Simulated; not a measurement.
AlGaN$_{2}$: moving Ga off its site

AlGaN$_{2}$, P3m1, a = 3.172 Å, c = 5.143 Å. The structure is a Materials Project entry; whether it is the stable form wasn't checked. The program: PBE, PAW, 420 eV, Γ-centred 12×12×6 mesh on 4 atoms, Gaussian smearing 0.05 eV; no spin polarisation.

```xyz
4
Lattice="3.1722 0.0000 0.0000 -1.5861 2.7472 0.0000 0.0000 0.0000 5.1428" Properties=species:S:1:pos:R:3 pbc="T T T"
Al    0.0000    0.0000    5.1392
Ga    1.5861    0.9157    2.5574
N     1.5861    0.9157    0.5743
N     0.0000    0.0000    3.2305
```

Atom 2 (Ga) moves by x along the unit vector (0.577, 0.577, 0.577), with its periodic images; all else is held. y is the free energy of the cell over the start, F the force along the path summed over the moved atoms.

```
  x (Å) y (meV) F (eV/Å)
-0.3000    633.1      4.06
-0.2250        ?         ?
-0.1500    163.4      2.15
-0.0750     41.3      1.10
 0.0000      0.0      0.00
 0.0750     42.1     -1.12
 0.1500    169.1     -2.26
 0.2250    381.7     -3.41
 0.2625    520.1     -3.98
 0.3000    679.8     -4.54
```

**Question.** Fit y = c2 x² + c3 x³ + c4 x⁴ to the energies of the other rows, give the force constant, and predict energy and force of the missing row.

**Answer.** Least squares on the rows shown. y = 7416.1 x² + 863.10 x³ − 1361.4 x⁴. The force constant is 2 c2 = 14.8 eV/Å² (for all images moving together, not for a lone atom). The force −dy/dx at the missing row is 3.14 eV/Å (computed 3.14). At x = -0.2250 the fit asked for gives 362.1 meV. The run gave 362.5 meV, so the fit is 0.4 meV too low, a small miss on the scale of the series.

Cost: 10 runs of about 2.2 core-minutes in all, on Intel Xeon 6975P-C (Granite Rapids) (shared hosts).